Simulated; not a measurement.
## Two-dimensional strain map in CsCl

These are results of DFT PBEsol, scalar-relativistic, plane waves, PAW, not measurements. Cutoff 420 eV, Γ-centred 6×6×6 k-points, Gaussian smearing of 0.05 eV. Spin–orbit coupling is left out, which matters for the heavy elements here. No spin polarisation. Energies are free energies at this smearing, counted from the undisturbed cell; pressure is positive in compression.

Zero of the scan (as given, not relaxed at this level; it stands at -0.7 GPa):

```yaml
crystal:
  lattice:
    - [4.12300, 0.00000, 0.00000]
    - [0.00000, 4.12300, 0.00000]
    - [0.00000, 0.00000, 4.12300]
  atoms:
    - { symbol: Cs, position: [0.00000, 0.00000, 0.00000] }
    - { symbol: Cl, position: [0.50000, 0.50000, 0.50000] }
```

The cell is strained by p along both x and y and by q along z, fractional coordinates fixed. Points are written (p, q).

Energy above the undisturbed cell in meV/atom (a dash: not computed):

```
 p \ q  -0.080  -0.040  0.000  0.040  0.080
-0.080   105.3    66.1   46.1   42.6   53.4
-0.040    35.5    11.5    3.8    9.8   27.6
 0.000    15.1     0.4    0.0   11.3   32.6
 0.040    30.9    21.0   24.1   37.7   60.0
 0.080    72.7    64.5   68.5   82.0  103.4
```

Pressure in GPa:

```
 p \ q  -0.080  -0.040  0.000  0.040  0.080
-0.080     6.8     4.8    3.2    2.0    0.9
-0.040     3.2     1.9    0.9    0.0   -0.6
 0.000     0.9     0.0   -0.7   -1.2   -1.6
 0.040    -0.6    -1.2   -1.6   -1.9   -2.2
 0.080    -1.5    -1.9   -2.1   -2.3   -2.4
```

Gap on the k-mesh in eV:

```csv
p \ q,-0.080,-0.040,0.000,0.040,0.080
-0.080,4.78,4.78,4.76,4.68,4.52
-0.040,4.83,5.09,5.05,4.89,4.65
0.000,4.82,5.08,5.06,4.83,4.58
0.040,4.62,4.65,4.64,4.59,4.40
0.080,4.18,4.23,4.24,4.23,4.19
```

Cost: 25 of the runs behind this (PBEsol single point; inputs of 2 atoms) needed 0.97 to 2.1 s of wall time each (median 1.8 s), on one thread (processor not recorded). The program was a development build.
